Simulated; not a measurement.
CrPbO3:

```
Pb Cr O
1.0
     3.91706    0.00000    0.00000
     0.00000    3.91706    0.00000
     0.00000    0.00000    3.91706
Pb Cr O
1 1 3
Cartesian
  1.9585 1.9585 1.9585
  0.0000 0.0000 0.0000
  1.9585 0.0000 0.0000
  0.0000 1.9585 0.0000
  0.0000 0.0000 1.9585
```

The cell is a database's computed one.

| Item | Value |
| --- | --- |
| Program | unnamed code |
| Task | single point |
| Functional | PBEsol |
| Potentials or basis | built-in PAW |
| Cutoff | 420 eV (not typed: the program's choice for these potentials) |
| k mesh | 7 × 7 × 7 |
| Occupations | fermi-dirac, width 0.05 eV |
| Spin | collinear spin, ferromagnetic start |
| Starting moments | [0.0, 3.0, 0.0, 0.0, 0.0] μB |

On this cell: pressure -11.8 GPa; largest force zero by symmetry; net moment 2.00 μB per cell; site moments Pb -0.01; Cr +1.71; O -0.02 μB; band gap on the k mesh none (metal or under the smearing width).

The same run follows on a disturbed copy (atoms moved at random, drawn with an rms of 0.05 Å):

```
Pb Cr O
1.0
     3.91706    0.00000    0.00000
     0.00000    3.91706    0.00000
     0.00000    0.00000    3.91706
Pb Cr O
1 1 3
Direct
  0.49539 0.49914 0.48556
  0.00834 0.00558 0.00325
  0.49310 0.00030 0.99981
  0.00451 0.49924 0.00167
  0.99944 0.99727 0.50681
```

**Question.** What changes?

**Answer.** The energy (extrapolated to zero smearing) moves by +1.5 meV/atom; pressure -11.4 GPa; largest force 0.247 eV/Å; net moment 2.00 μB per cell; site moments Pb -0.01; Cr +1.67; O -0.02 μB; band gap on the k mesh none (metal or under the smearing width).

Forces in eV/Å, atoms in the order of the input:
```
Pb   0.065  0.072  0.081
Cr   0.020 -0.015 -0.246
O    0.076  0.003  0.181
O   -0.111 -0.098  0.159
O   -0.051  0.038 -0.175
```

Stress tensor (GPa, compression positive):
```
-11.08   0.05   0.11
  0.05 -11.37   0.02
  0.11   0.02 -11.62
```

Caveats: a cell with one magnetic atom can't hold antiferromagnetic order, which such compounds often take; semilocal functionals often make such compounds metallic where correlation or magnetic order opens a gap, which also shifts bond lengths; the PAW data sets come from PBE, with cores solved anew for the run's functional, which leaves a small shift of forces and pressure.

Time and hardware: of two timed runs behind this (PBEsol single point; inputs of 5 atoms), the shorter took 4.5 s of wall time and the longer 56 s, on 2 threads of Arm Neoverse V1. Launch command: `dft run input.yaml --threads 2 --pin off --max-ram 5632MiB --backend cpu --events-out ev --progress --plain --runs-dir out`. The hosts were shared, and the program was a development build.
